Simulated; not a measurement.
The system is AlNi.

```
CELL_PARAMETERS angstrom
2.88100 0.00000 0.00000
0.00000 2.88100 0.00000
0.00000 0.00000 2.88100
ATOMIC_POSITIONS crystal
Ni 0.50000 0.50000 0.50000
Al 0.00000 0.00000 0.00000
```

Program: an electronic-structure code. Alike in all runs: task band structure; potentials or basis all-electron LAPW, scalar-relativistic; spin collinear, ferromagnetic start; cell as given; k mesh 9 × 9 × 9; smearing fermi-dirac 0.05 eV; basis error allowed 0.001 eV/atom.

Order these runs on this cell by their pressure, lowest first.
A. level PBE; cutoff (eV) 255
B. level r2SCAN; cutoff (eV) 255
C. level LDA; cutoff (eV) 256

C (-8.7 GPa), B (-3.1 GPa), A (1.9 GPa).

Caveats: the starting moments weren't kept.

Time and hardware: 3 timed runs behind this (inputs of 2 atoms) took 9.4 to 18 s of wall time each, on 2 threads of Arm Neoverse V2. The hosts were shared, and the program was a development build.
